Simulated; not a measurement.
**CrAgO2: the effect of functional**

Crystal: CrAgO2.

```
Ag Cr O
1.0
     1.48248    0.85591    6.12859
    -1.48248    0.85591    6.12859
     0.00000   -1.71182    6.12859
Ag Cr O
1 1 2
Cartesian
  0.0000 0.0000 0.0000
  0.0000 0.0000 9.1929
  0.0000 0.0000 16.3284
  0.0000 0.0000 2.0574
```

The cell isn't the ideal one: volume scaled by 0.98.

Alike in all runs:

```yaml
Program: an electronic-structure code
Task: single point
Potentials_or_basis: built-in PAW
k_mesh: 10 × 10 × 10
Occupations: fermi-dirac, width 0.05 eV
Spin: collinear spin, ferromagnetic start
Starting_moments: "[0.0, 3.0, 0.0, 0.0] μB"
```

Question: One run gave: gap on the mesh 1.44 eV; pressure 4.0 GPa; largest force 0.49 eV/Å. Which functional did it use?
A. PBEsol
B. LDA
C. r2SCAN

Answer: C.

| functional | cutoff | gap on the mesh (eV) | pressure (GPa) | largest force (eV/Å) |
| --- | --- | --- | --- | --- |
| LDA | 420 eV (not typed: the program's choice for these potentials) | 0.34 | -6.4 | 0.69 |
| PBEsol | 420 eV (not typed: the program's choice for these potentials) | 0.50 | 0.0 | 0.59 |
| r2SCAN | 500 eV (not typed: the program's choice for these potentials) | 1.44 | 4.0 | 0.49 |

Caveats: a cell with one magnetic atom can't hold antiferromagnetic order, which such compounds often take; the PAW data sets come from PBE, with cores solved anew for the run's functional, which leaves a small shift of forces and pressure; the magnetic or orbital state may not be the lowest (some runs).

A k mesh can miss the band edges.

Wall times with 4 atoms in the input: LDA single point, 7.7 s; PBEsol single point, 8.6 s; r2SCAN single point, 18 s. They ran on 2 threads of AMD EPYC 7R43 (Zen 3). Launch command: `dft run input.yaml --threads 2 --pin off --max-ram 5632MiB --backend cpu --events-out ev --progress --plain --runs-dir out`. The times give a sense of scale, and aren't a controlled comparison. The hosts were shared with other jobs. The program was a development build.
